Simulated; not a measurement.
## Band table of RbCl

```
Rb Cl
1.0
     0.06548    3.30674    3.30674
     3.30674    0.06548    3.30674
     3.30674    3.30674    0.06548
Rb Cl
1 1
Direct
  0.00000 0.00000 0.00000
  0.50000 0.50000 0.50000
```

Atom numbers follow the list: Rb1, Cl2.

The cell is COD entry 8103714, as deposited and not checked against the literature; nothing was relaxed. It differs from other determinations. The listed cell was then made from it by scaling, straining or moving an atom.

Theory: DFT, PBEsol, all-electron LAPW, scalar-relativistic.

The runs use a Γ-centred 7×7×7 k mesh, Fermi–Dirac smearing of 0.02 eV, basis error target 1 meV/atom, no spin polarisation.

Path points, in fractions of the reciprocal vectors: Γ (0.000, 0.000, 0.000), T (0.500, 0.500, 0.500), H2 (0.245, 0.500, 0.755), H0 (-0.245, 0.245, 0.500), L (0.000, 0.000, 0.500), S0 (-0.373, 0.000, 0.373), S2 (0.000, 0.373, 0.627), F (0.000, 0.500, 0.500). Levels in eV from the valence-band top; bands 13 to 21, counted from the lowest band of the run. The gap is 4.87 eV, direct at Γ.

```
# k(1/Å) point b13 b14 b15 b16 b17 b18 b19 b20 b21
0.000 Γ -11.99 -7.92 -7.91 -7.91 -0.04 0.00 0.00 4.87 7.73
0.163 - -12.00 -7.91 -7.91 -7.91 -0.15 -0.03 -0.03 5.11 7.67
0.326 - -12.02 -7.91 -7.91 -7.90 -0.40 -0.12 -0.12 5.73 7.60
0.489 - -12.05 -7.92 -7.92 -7.88 -0.67 -0.22 -0.22 6.54 7.62
0.652 - -12.07 -7.92 -7.92 -7.86 -0.86 -0.30 -0.30 7.29 7.75
0.815 T -12.07 -7.92 -7.92 -7.86 -0.93 -0.33 -0.33 7.61 7.82
0.954 - -12.07 -7.94 -7.93 -7.87 -0.88 -0.33 -0.33 7.61 7.80
1.094 - -12.04 -7.99 -7.96 -7.89 -0.76 -0.31 -0.31 7.61 7.74
1.234 - -12.01 -8.05 -8.03 -7.89 -0.62 -0.28 -0.28 7.59 7.65
1.374 - -11.99 -8.10 -8.08 -7.89 -0.51 -0.27 -0.25 7.56 7.57
1.513 H2 -11.98 -8.12 -8.10 -7.90 -0.48 -0.27 -0.25 7.55 7.56
1.645 - -11.98 -8.13 -8.07 -7.91 -0.47 -0.29 -0.25 7.13 8.08
1.777 - -11.98 -8.14 -8.01 -7.95 -0.45 -0.30 -0.27 6.90 8.50
1.909 - -11.98 -8.14 -8.01 -7.95 -0.45 -0.30 -0.27 6.90 8.50
2.040 - -11.98 -8.13 -8.07 -7.91 -0.47 -0.29 -0.25 7.13 8.08
2.172 H0 -11.98 -8.12 -8.10 -7.90 -0.48 -0.27 -0.25 7.55 7.56
2.306 - -11.99 -8.10 -8.07 -7.90 -0.53 -0.28 -0.28 7.56 7.63
2.441 - -12.01 -8.05 -8.02 -7.91 -0.63 -0.33 -0.30 7.60 7.75
2.575 - -12.03 -8.00 -7.96 -7.92 -0.77 -0.37 -0.33 7.63 7.86
2.710 - -12.05 -7.95 -7.93 -7.90 -0.88 -0.40 -0.35 7.63 7.92
2.844 L -12.06 -7.93 -7.93 -7.89 -0.92 -0.41 -0.36 7.63 7.93
3.012 - -12.05 -7.93 -7.93 -7.89 -0.85 -0.38 -0.33 7.34 7.82
3.179 - -12.04 -7.92 -7.92 -7.89 -0.65 -0.29 -0.24 6.61 7.69
3.346 - -12.02 -7.92 -7.92 -7.90 -0.37 -0.17 -0.13 5.77 7.70
3.514 - -12.00 -7.92 -7.91 -7.91 -0.12 -0.07 -0.04 5.12 7.80
3.681 Γ -11.99 -7.92 -7.91 -7.91 -0.04 0.00 0.00 4.87 7.73
3.885 - -12.00 -7.92 -7.91 -7.90 -0.17 -0.10 -0.03 5.23 7.77
4.089 - -12.02 -7.96 -7.91 -7.90 -0.51 -0.25 -0.08 6.08 7.52
4.294 - -12.03 -8.01 -7.92 -7.90 -0.71 -0.37 -0.16 7.04 7.53
4.498 - -12.01 -8.08 -7.95 -7.93 -0.68 -0.37 -0.24 7.52 7.90
4.702 S0 -11.98 -8.14 -7.99 -7.98 -0.44 -0.30 -0.27 6.87 8.57
4.817 - -11.99 -8.13 -8.02 -7.94 -0.50 -0.29 -0.28 7.07 8.27
4.932 - -11.99 -8.10 -8.06 -7.91 -0.54 -0.29 -0.28 7.40 7.84
5.047 - -11.99 -8.10 -8.06 -7.91 -0.54 -0.29 -0.28 7.40 7.84
5.162 - -11.99 -8.13 -8.02 -7.94 -0.50 -0.29 -0.28 7.07 8.27
5.277 S2 -11.98 -8.14 -7.99 -7.98 -0.44 -0.30 -0.27 6.87 8.57
5.346 - -11.97 -8.16 -8.00 -7.99 -0.34 -0.32 -0.23 6.60 8.70
5.416 - -11.96 -8.18 -8.01 -8.00 -0.33 -0.25 -0.19 6.37 8.40
5.486 - -11.95 -8.19 -8.02 -8.01 -0.33 -0.17 -0.16 6.20 8.18
5.556 - -11.95 -8.19 -8.02 -8.01 -0.34 -0.14 -0.12 6.09 8.03
5.626 F -11.94 -8.19 -8.03 -8.02 -0.34 -0.13 -0.10 6.06 7.99
```

Time and hardware: the run behind this (2 atoms in its input) took 9.6 s on one thread of Arm Neoverse V2, with a peak memory of 0.27 GiB. Launch command: `dft run input.yaml --threads 1 --pin off --max-ram 3072MiB --backend cpu --events-out ev --progress --plain --runs-dir out`. The host was shared, and the program was a development build.
